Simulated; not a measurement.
# ZnSe (Stilleite): field gradients as cell or settings change

Aim: how the field gradients at the nuclei of ZnSe (Stilleite) answer to changes of the structure. The cell is a COD entry.

Computed with an electronic-structure code (DFT, PBE, plane-wave PAW, default files, scalar-relativistic, unless a step's input says otherwise).

**What was measured.**

“Alloy Disordering Effects on the Thermal Conductivity and Energy Gap Temperature Dependence of Cd1−xZnxSe Ternary Crystals Grown by the Bridgman Method”, 2023, pmc:10253836 reports, for a bulk crystal of ZnSe at 300 K: band gap 2.695 ± 0.003 eV (an exciton energy, a little under the gap).

The runs below are set against these values where they give the same quantity.

**1. Starting point**

Symmetry: F-43m, No. 216, cubic system. The conventional cell has a = 5.668 Å, b = 5.668 Å, c = 5.668 Å, α = 90.00°, β = 90.00°, γ = 90.00°. Zn (site symmetry -43m) has 4 Se at 2.45 Å as nearest neighbours. Se (site symmetry -43m) is surrounded by 4 Zn at 2.45 Å.

As a file:

```cif
data_structure
_symmetry_space_group_name_H-M 'F-43m'
_symmetry_Int_Tables_number 216
_cell_length_a 5.6676
_cell_length_b 5.6676
_cell_length_c 5.6676
_cell_angle_alpha 90.000
_cell_angle_beta 90.000
_cell_angle_gamma 90.000
_cell_volume 182.05
loop_
_atom_site_label
_atom_site_type_symbol
_atom_site_symmetry_multiplicity
_atom_site_Wyckoff_symbol
_atom_site_fract_x
_atom_site_fract_y
_atom_site_fract_z
_atom_site_occupancy
Zn1 Zn 4 a 0.00000 0.00000 0.00000 1
Se1 Se 4 d 0.25000 0.25000 0.75000 1
```

**2. First run, atoms as given**

Contents of input.yaml:

```yaml
crystal:
  lattice:
    - [0.0, 2.8338, 2.8338]
    - [2.8338, 0.0, 2.8338]
    - [2.8338, 2.8338, 0.0]
  atoms:
    - { symbol: Zn, position: [0.0, 0.0, 0.0] }
    - { symbol: Se, position: [0.25, 0.25, 0.25] }
kpoints:
  mp_grid: { grid: [13, 13, 13] }
scf:
  occupations: { method: fermi_dirac, width: 0.02 }
hamiltonian:
  xc: pbe
  pseudopotentials: { kind: paw }
output:
  forces: true
  stress: true
  populations: true
  efg: { quadrupole_moments_barn: { Zn: 0.122 }, contact_densities: true }
```

Launch:

```console
> dft run input.yaml --threads 1 --pin off --max-ram 3072MiB --backend cpu --events-out ev --progress --plain --runs-dir out
```

What it wrote, shortened:

```text
Warning: RAYON_NUM_THREADS=1 ignored (pool sized by the plan → 1); use --threads N
[...]
Pseudopotentials: kind: paw
Pseudopotential: Zn, paw, valence charge 12, recommended cutoff 420 eV (normal), Zn.paw
Pseudopotential: Se, paw, valence charge 16, recommended cutoff 420 eV (normal), Se.paw
Functional definition: PBE
[...]
Crystal: 2 atoms, lattice volume = 45.513 Å³
Basis set: ecut = 420 eV, 893 PW (Γ), exchange–correlation on 54×54×54 points (8 copies of the dense FFT grid, shifted against one another)
Bands: 18, of which v1, the nominal top of the filled ones, is band 14 counted from 1 (13 counted from 0)
Symmetry: 24 space group operations
Space group: F-43m (ITA 216), of the structure as read, at distance tolerance 3.6e-5 Å
k-points: 84 of 2197 (time reversal used)
[...]
SCF iter   1: F=—  HF=-8789.527154 eV  |F-HF|=—  |Δ(HF+E_count)|=         —  Δρ=8.27e-4  dr2=4.58e-4  ethr=1.77e-3  ⟨swp⟩=6.0  Hψ=7840  notcnv=0
[...]
SCF iter   6: F=-8789.527022 eV  HF=-8789.527022 eV  |F-HF|=8.75e-9  |Δ(HF+E_count)|=   5.56e-9  Δρ=4.38e-6  dr2=6.95e-9  ethr=3.57e-10  ⟨swp⟩=5.8  Hψ=7033  notcnv=0
[...]
SCF converged after 6 iterations
Free energy (F): -8789.527022 eV
[...]
E sigma→0 (E₀):  -8789.527022 eV
Fermi energy:    7.436085 eV
[...]
--- Forces (eV/Å), atoms counted from 1 ---
  atom   1  Zn     0.00000000    -0.00000000     0.00000000
  atom   2  Se    -0.00000000    -0.00000000    -0.00000000
[...]
--- Stress (GPa, compression-positive) ---
        2.103734      -0.000000       0.000000
       -0.000000       2.103734       0.000000
       -0.000000       0.000000       2.103734
  P = ⅓ Tr σ = 2.1037 GPa (21.037 kbar)
--- PAW observables at the nuclei: V_zz in 10²¹ V/m², potentials from the cell's mean, atoms counted from 1 ---
  atom   1  Zn V_zz =    +0.000000   η = 0.0000   by run symmetry: forbidden   C_q = +0.0000 MHz
            electrostatic potential = -3941.946258 V   contact ρ = 166606.806335 e/Å³
  atom   2  Se V_zz =    -0.000000   η = 0.0000   by run symmetry: forbidden
            electrostatic potential = -4709.562412 V   contact ρ = 262873.479075 e/Å³
--- Band table (eV; the first three rows and the last of 84) ---
  k-point 0: bands = ["-40.0732", "-40.0732", "-40.0732", "-40.0688", "-40.0688", "-6.4846", "0.2399", "0.2399", "0.2399", "0.6113", "0.6113", "6.7778", "6.7778", "6.7778", "8.0662", "12.5891", "12.5891", "12.5891"]
[...]
--- Löwdin populations: 2 sites ---
  site symbol       q [e]
     0     Zn     10.7640
     1     Se     17.0393
  spilling = 0.007025 (of n_electrons = 28.000000)
```

Wall time 6.1 s (1 thread of Intel Xeon Platinum 8488C (Sapphire Rapids), shared host); peak memory 0.49 GiB.

The run ends with gap on the mesh 1.29 eV, largest force 0.000 eV/Å, pressure 2.1 GPa.

Site by site (atoms counted from 1):

```tsv
site	atoms	first shell	V_zz (10²¹ V/m²)	η	C_Q (MHz)
Zn	1	4 Se at 2.45 Å	0.00	–	0 (⁶⁷Zn)
Se	2	4 Zn at 2.45 Å	0.00	–	–
```

C_Q = eQV_zz/h, which is 24.18 MHz for Q = 1 b and V_zz = 10²¹ V/m²; η = (V_xx − V_yy)/V_zz. Q values from Pyykkö, Mol. Phys. 116, 1328 (2018). A dash under C_Q marks elements without a common quadrupolar isotope.

**3. Volume scaled by 0.94, ions relaxed**

Edit input.yaml of step 2 so:

```diff
@@ -2,5 +2,5 @@
   lattice:
-    - [0.0, 2.8338, 2.8338]
-    - [2.8338, 0.0, 2.8338]
-    - [2.8338, 2.8338, 0.0]
+    - [0.0, 2.7759511149, 2.7759511149]
+    - [2.7759511149, 0.0, 2.7759511149]
+    - [2.7759511149, 2.7759511149, 0.0]
   atoms:
@@ -20 +20,4 @@
   efg: { quadrupole_moments_barn: { Zn: 0.122 }, contact_densities: true }
+relax:
+  f_tol: 0.02
+  max_steps: 60
```

Launch:

```console
> dft run input.yaml --threads 1 --pin off --max-ram 3072MiB --backend cpu --events-out ev --progress --plain --runs-dir out
```

What it wrote, shortened:

```text
Warning: output.stress: scf.convergence.dr2_threshold = 1e-7 eV (the SCF's general default) is looser than the 2e-10 eV advised for a printed stress (1e-10 eV for each atom of the cell: 2). What an SCF threshold leaves in a stress goes as its square root, and in the free energy as the [...]
Warning: RAYON_NUM_THREADS=1 ignored (pool sized by the plan → 1); use --threads N
[...]
Pseudopotentials: kind: paw
Pseudopotential: Zn, paw, valence charge 12, recommended cutoff 420 eV (normal), Zn.paw
Pseudopotential: Se, paw, valence charge 16, recommended cutoff 420 eV (normal), Se.paw
Functional definition: PBE
[...]
Crystal: 2 atoms, lattice volume = 42.782 Å³
Basis set: ecut = 420 eV, 869 PW (Γ), exchange–correlation on 54×54×54 points (8 copies of the dense FFT grid, shifted against one another)
Bands: 18, of which v1, the nominal top of the filled ones, is band 14 counted from 1 (13 counted from 0)
Symmetry: 24 space group operations
Space group: F-43m (ITA 216), of the structure as read, at distance tolerance 3.5e-5 Å
[...]
  P = ⅓ Tr σ = 6.7834 GPa (67.834 kbar)
--- PAW observables at the nuclei: V_zz in 10²¹ V/m², potentials from the cell's mean, atoms counted from 1 ---
  atom   1  Zn V_zz =    -0.000000   η = 0.0000   by run symmetry: forbidden   C_q = -0.0000 MHz
            electrostatic potential = -3942.776506 V   contact ρ = 166608.123522 e/Å³
  atom   2  Se V_zz =    -0.000000   η = 0.0000   by run symmetry: forbidden
            electrostatic potential = -4710.419149 V   contact ρ = 262871.607993 e/Å³
--- Band table (eV; the first three rows and the last of 84) ---
  k-point 0: bands = ["-39.3319", "-39.3319", "-39.3319", "-39.3263", "-39.3263", "-6.0242", "0.8770", "0.8770", "0.8770", "1.3080", "1.3080", "7.6576", "7.6576", "7.6576", "9.1995", "13.4425", "13.4425", "13.4425"]
[...]
--- Relaxed structure (1 steps of the walk, 1 accepted, 0 SCFs on fresh bases) ---
  F+E_penalty+E_count = -8789.45343744 eV   max|allowed force component| = 1.365e-16 eV/Å
  atoms:
    - { symbol: Zn, position: [0.0, 0.0, 0.0] }
    - { symbol: Se, position: [0.24999999999999997, 0.24999999999999997, 0.24999999999999997] }
--- Löwdin populations: 2 sites ---
  site symbol       q [e]
     0     Zn     10.7441
     1     Se     17.0537
  spilling = 0.007222 (of n_electrons = 28.000000)
```

Wall time 6.2 s (1 thread of Intel Xeon Platinum 8488C (Sapphire Rapids), shared host); peak memory 0.51 GiB.

No atom moved: the forces were under the tolerance from the start.

State: gap on the mesh 1.54 eV, largest force 0.000 eV/Å, pressure 6.8 GPa.

Against step 2 (V_zz in 10²¹ V/m²):

```csv
site,atoms,"V_zz, PBE","V_zz, V × 0.94","η, PBE","η, V × 0.94"
Zn,1,0.00,0.00,–,–
Se,2,0.00,0.00,–,–
```

**4. Volume scaled by 0.96, ions relaxed**

Edit input.yaml of step 3 so:

```diff
@@ -2,5 +2,5 @@
   lattice:
-    - [0.0, 2.7759511149, 2.7759511149]
-    - [2.7759511149, 0.0, 2.7759511149]
-    - [2.7759511149, 2.7759511149, 0.0]
+    - [0.0, 2.7955007105, 2.7955007105]
+    - [2.7955007105, 0.0, 2.7955007105]
+    - [2.7955007105, 2.7955007105, 0.0]
   atoms:
```

Launch:

```console
> dft run input.yaml --threads 1 --pin off --max-ram 3072MiB --backend cpu --events-out ev --progress --plain --runs-dir out
```

What it wrote:

```text
Warning: output.stress: scf.convergence.dr2_threshold = 1e-7 eV (the SCF's general default) is looser than the 2e-10 eV advised for a printed stress (1e-10 eV for each atom of the cell: 2). What an SCF threshold leaves in a stress goes as its square root, and in the free energy as the threshold itself, and one threshold admits the most on a small cell: of the crystals measured, under no hybrid functional and no lock of the moments, on runs that ended without the residual-converged pass, on stresses that held no estimate of that error, the worst erred by over 100 MPa in a component at 1e-7 eV an atom and by under 5 at 1e-10. Every solve of this run answers to scf.convergence.dr2_threshold, and the tensor of one is reported: a single SCF on the reported geometry and on this run's grids (its basis.xc_grid and basis.ecutrho_ratio typed), with scf.convergence.dr2_threshold at 2e-10 eV or tighter, prints it and tightens no other solve. Else set scf.convergence.dr2_threshold to 2e-10 eV or tighter. The threshold is an SCF's pass mark: one that does not reach it within its budget of iterations ends unconverged, or closes short of it on a stop that the run arms, and scf.convergence.dr2_threshold's page says what that costs each kind of run
Warning: RAYON_NUM_THREADS=1 ignored (pool sized by the plan → 1); use --threads N
Engine: dft, x86_64-unknown-linux-gnu
Pseudopotentials: kind: paw
Pseudopotential: Zn, paw, valence charge 12, recommended cutoff 420 eV (normal), Zn.paw
Pseudopotential: Se, paw, valence charge 16, recommended cutoff 420 eV (normal), Se.paw
Functional definition: PBE
  parameter kappa = 0.804
  parameter beta = 0.06672455060314922
  exchange = pbe_x(kappa = kappa, mu = beta*pi^2/3)
  correlation = pbe_c(beta = beta)
Crystal: 2 atoms, lattice volume = 43.693 Å³
Basis set: ecut = 420 eV, 869 PW (Γ), exchange–correlation on 54×54×54 points (8 copies of the dense FFT grid, shifted against one another)
Bands: 18, of which v1, the nominal top of the filled ones, is band 14 counted from 1 (13 counted from 0)
Symmetry: 24 space group operations
Space group: F-43m (ITA 216), of the structure as read, at distance tolerance 3.5e-5 Å
k-points: 84 of 2197 (time reversal used)
Non-local potential: Zn, projectors of the file, l = 0: 2, l = 1: 2, l = 2: 3, l = 3: 1
Non-local potential: Se, projectors of the file, l = 0: 2, l = 1: 2, l = 2: 3, l = 3: 1
PAW form: soft (Blöchl's): semilocal exchange-correlation on the pseudo side does not see the compensation charge
PAW one-centre angular grid: Zn, 590 points (default); XC on 64 Gauss nodes
PAW one-centre angular grid: Se, 590 points (default); XC on 64 Gauss nodes
Initial density: superposition of atomic densities (neutral atoms: chi_scale 0, normalization atom), corrected by the library's trained network
Initial wavefunctions: pseudopotential atomic-orbital guess
Functional: x = pbe(κ = 0.804, μ = 0.2195149727645171), c = pbe(β = 0.06672455060314922)
SCF iter   1: F=—  HF=-8789.487080 eV  |F-HF|=—  |Δ(HF+E_count)|=         —  Δρ=8.04e-4  dr2=3.82e-4  ethr=1.77e-3  ⟨swp⟩=5.9  Hψ=7985  notcnv=0
preconditioner: auto → none  [insulator: Δε(μ)=1.447 eV  Ē_g=12.122 eV  σ=0.020 eV  W_gap=1.00  n_scr=14 (ndim 8)  ℏωp=23.8 eV  f_vac=0.106  D(μ)=0.00/eV (n_scr^D=0)  ε∞_Penn≈4.9]
SCF iter   2: F=—  HF=-8789.486943 eV  |F-HF|=—  |Δ(HF+E_count)|=   1.37e-4  Δρ=3.69e-4  dr2=3.15e-5  ethr=1.36e-6  ⟨swp⟩=2.0  Hψ=3665  notcnv=0
SCF iter   3: F=—  HF=-8789.486964 eV  |F-HF|=—  |Δ(HF+E_count)|=   2.11e-5  Δρ=1.70e-4  dr2=6.64e-6  ethr=1.12e-7  ⟨swp⟩=2.5  Hψ=2538  notcnv=0
SCF iter   4: F=—  HF=-8789.486963 eV  |F-HF|=—  |Δ(HF+E_count)|=   1.51e-6  Δρ=7.69e-5  dr2=8.98e-7  ethr=2.37e-8  ⟨swp⟩=2.0  Hψ=2184  notcnv=0
SCF iter   5: F=—  HF=-8789.486965 eV  |F-HF|=—  |Δ(HF+E_count)|=   2.48e-6  Δρ=1.89e-5  dr2=1.69e-7  ethr=3.21e-9  ⟨swp⟩=2.0  Hψ=2688  notcnv=0
SCF iter   6: F=-8789.486965 eV  HF=-8789.486965 eV  |F-HF|=1.23e-8  |Δ(HF+E_count)|=   1.03e-7  Δρ=4.66e-6  dr2=5.95e-9  ethr=3.57e-10  ⟨swp⟩=4.9  Hψ=5719  notcnv=0
SCF 1 converged in 6 iterations: F = -8789.486965 eV  dr2 = 5.95e-9
relax step   1: F+E_penalty+E_count = -8789.48696545 eV  Δ(F+E_penalty+E_count) = +0.000e0 eV  max|allowed force component| = 1.457e-16 eV/Å  Δτ_max = 0.0000 Å  (6 SCF iters, accepted)
NSCF: frozen V_eff on 84 k-points
the band table was solved once a step of the walk had ended and its energy, with any forces and stress, was formed, with the checks that follow a solve (7954 applications of the Hamiltonian). They found nothing against the state; the energy, forces and stress were not computed again (output.eigenvalues in the input reference)
SCF converged after 6 iterations
Free energy (F): -8789.486965 eV
Harris-Foulkes:  -8789.486965 eV  (|F-HF|=1.23e-8)
Internal energy: -8789.486965 eV  (E = F + TS)
E sigma→0 (E₀):  -8789.486965 eV
Fermi energy:    8.091968 eV
--- Per-component energies (eV) ---
  E_band       = -368.797952
  E_kinetic    = 251.160723
  E_local      = -4329.196842  (includes V_loc(G=0)·N_el)
  E_nonlocal   = 17.921352
  E_hartree    = 2009.735731
  E_xc         = -242.128763
  E_vxc        = -151.128741  (∫ρ·V_xc dr)
  E_paw        = -3738.757539  (= ΣΔE_a)
  E_vpaw       = -177.024844  (= ΣTr[D̂ρ^β])
  E_aug_tail   = -0.000960  (compensation charges beyond the density's cutoff)
  E_ewald      = -2758.220667
  E_smearing   = -0.000000  (= −TS)
  E_closure    = 0.000000  (closes the sum)
  Σ components = -8789.486965   (vs F -8789.486965, Δ=0.00e0)
--- Forces (eV/Å), atoms counted from 1 ---
  atom   1  Zn     0.00000000    -0.00000000    -0.00000000
  atom   2  Se    -0.00000000    -0.00000000     0.00000000
  max |Σ_I F_I| component: 1.90e-16 eV/Å
--- Stress (GPa, compression-positive) ---
        5.051723       0.000000      -0.000000
        0.000000       5.051723       0.000000
       -0.000000       0.000000       5.051723
  P = ⅓ Tr σ = 5.0517 GPa (50.517 kbar)
--- PAW observables at the nuclei: V_zz in 10²¹ V/m², potentials from the cell's mean, atoms counted from 1 ---
  atom   1  Zn V_zz =    +0.000000   η = 0.0000   by run symmetry: forbidden   C_q = +0.0000 MHz
            electrostatic potential = -3942.490222 V   contact ρ = 166607.644322 e/Å³
  atom   2  Se V_zz =    +0.000000   η = 0.0000   by run symmetry: forbidden
            electrostatic potential = -4710.121909 V   contact ρ = 262872.239865 e/Å³
--- Band table (eV; the first three rows and the last of 84) ---
  k-point 0: bands = ["-39.5889", "-39.5889", "-39.5889", "-39.5838", "-39.5838", "-6.1831", "0.6579", "0.6579", "0.6579", "1.0681", "1.0681", "7.3513", "7.3513", "7.3513", "8.8057", "13.1468", "13.1468", "13.1468"]
  k-point 1: bands = ["-39.5889", "-39.5889", "-39.5889", "-39.5838", "-39.5838", "-6.1411", "0.6588", "0.6648", "0.6648", "1.0673", "1.0673", "6.6870", "7.2855", "7.2855", "9.3423", "13.0954", "13.2576", "13.2576"]
  k-point 2: bands = ["-39.5889", "-39.5889", "-39.5889", "-39.5838", "-39.5838", "-6.0210", "0.6669", "0.6833", "0.6833", "1.0661", "1.0661", "5.5847", "7.1141", "7.1141", "9.9762", "13.2090", "13.5226", "13.5226"]
  k-point 83: bands = ["-39.5889", "-39.5888", "-39.5885", "-39.5838", "-39.5836", "-5.0338", "0.7760", "0.8810", "1.0160", "1.0473", "1.3848", "2.4769", "4.3009", "4.7072", "12.7086", "13.0188", "14.2928", "15.4816"]
--- Relaxed structure (1 steps of the walk, 1 accepted, 0 SCFs on fresh bases) ---
  F+E_penalty+E_count = -8789.48696545 eV   max|allowed force component| = 1.457e-16 eV/Å
  atoms:
    - { symbol: Zn, position: [0.0, 0.0, 0.0] }
    - { symbol: Se, position: [0.24999999999999997, 0.24999999999999997, 0.24999999999999997] }
--- Löwdin populations: 2 sites ---
  site symbol       q [e]
     0     Zn     10.7508
     1     Se     17.0489
  spilling = 0.007153 (of n_electrons = 28.000000)
```

It took 6.4 s on 1 thread of Intel Xeon Platinum 8488C (Sapphire Rapids), shared host; peak memory 0.5 GiB.

No atom moved: the forces were under the tolerance from the start.

State: gap on the mesh 1.45 eV, largest force 0.000 eV/Å, pressure 5.1 GPa.

Beside the values of step 2 (V_zz in 10²¹ V/m²):

```csv
site,atoms,"V_zz, PBE","V_zz, V × 0.96","η, PBE","η, V × 0.96"
Zn,1,0.00,0.00,–,–
Se,2,0.00,0.00,–,–
```

**5. Volume scaled by 0.98, ions relaxed**

Edit input.yaml of step 4 so:

```diff
@@ -2,5 +2,5 @@
   lattice:
-    - [0.0, 2.7955007105, 2.7955007105]
-    - [2.7955007105, 0.0, 2.7955007105]
-    - [2.7955007105, 2.7955007105, 0.0]
+    - [0.0, 2.814780635, 2.814780635]
+    - [2.814780635, 0.0, 2.814780635]
+    - [2.814780635, 2.814780635, 0.0]
   atoms:
```

Launch:

```console
> dft run input.yaml --threads 1 --pin off --max-ram 3072MiB --backend cpu --events-out ev --progress --plain --runs-dir out
```

What it wrote, shortened:

```text
Warning: output.stress: scf.convergence.dr2_threshold = 1e-7 eV (the SCF's general default) is looser than the 2e-10 eV advised for a printed stress (1e-10 eV for each atom of the cell: 2). What an SCF threshold leaves in a stress goes as its square root, and in the free energy as the [...]
Warning: RAYON_NUM_THREADS=1 ignored (pool sized by the plan → 1); use --threads N
[...]
Pseudopotentials: kind: paw
Pseudopotential: Zn, paw, valence charge 12, recommended cutoff 420 eV (normal), Zn.paw
Pseudopotential: Se, paw, valence charge 16, recommended cutoff 420 eV (normal), Se.paw
Functional definition: PBE
[...]
Crystal: 2 atoms, lattice volume = 44.603 Å³
Basis set: ecut = 420 eV, 893 PW (Γ), exchange–correlation on 54×54×54 points (8 copies of the dense FFT grid, shifted against one another)
Bands: 18, of which v1, the nominal top of the filled ones, is band 14 counted from 1 (13 counted from 0)
Symmetry: 24 space group operations
Space group: F-43m (ITA 216), of the structure as read, at distance tolerance 3.5e-5 Å
[...]
  P = ⅓ Tr σ = 3.4980 GPa (34.980 kbar)
--- PAW observables at the nuclei: V_zz in 10²¹ V/m², potentials from the cell's mean, atoms counted from 1 ---
  atom   1  Zn V_zz =    -0.000000   η = 0.0000   by run symmetry: forbidden   C_q = -0.0000 MHz
            electrostatic potential = -3942.213607 V   contact ρ = 166607.206329 e/Å³
  atom   2  Se V_zz =    -0.000000   η = 0.0000   by run symmetry: forbidden
            electrostatic potential = -4709.835616 V   contact ρ = 262872.863878 e/Å³
--- Band table (eV; the first three rows and the last of 84) ---
  k-point 0: bands = ["-39.8359", "-39.8359", "-39.8359", "-39.8311", "-39.8311", "-6.3364", "0.4457", "0.4457", "0.4457", "0.8360", "0.8360", "7.0582", "7.0582", "7.0582", "8.4282", "12.8625", "12.8625", "12.8625"]
[...]
--- Relaxed structure (1 steps of the walk, 1 accepted, 0 SCFs on fresh bases) ---
  F+E_penalty+E_count = -8789.51118114 eV   max|allowed force component| = 1.203e-16 eV/Å
  atoms:
    - { symbol: Zn, position: [0.0, 0.0, 0.0] }
    - { symbol: Se, position: [0.24999999999999997, 0.24999999999999997, 0.24999999999999997] }
--- Löwdin populations: 2 sites ---
  site symbol       q [e]
     0     Zn     10.7574
     1     Se     17.0441
  spilling = 0.007088 (of n_electrons = 28.000000)
```

Run time: 6.4 s. Hardware: 1 thread of Intel Xeon Platinum 8488C (Sapphire Rapids), shared host; peak memory 0.48 GiB.

No atom moved: the forces were under the tolerance from the start.

State: gap on the mesh 1.37 eV, largest force 0.000 eV/Å, pressure 3.5 GPa.

Against step 2 (V_zz in 10²¹ V/m²):

```csv
site,atoms,"V_zz, PBE","V_zz, V × 0.98","η, PBE","η, V × 0.98"
Zn,1,0.00,0.00,–,–
Se,2,0.00,0.00,–,–
```

[end of part 1 of 2]
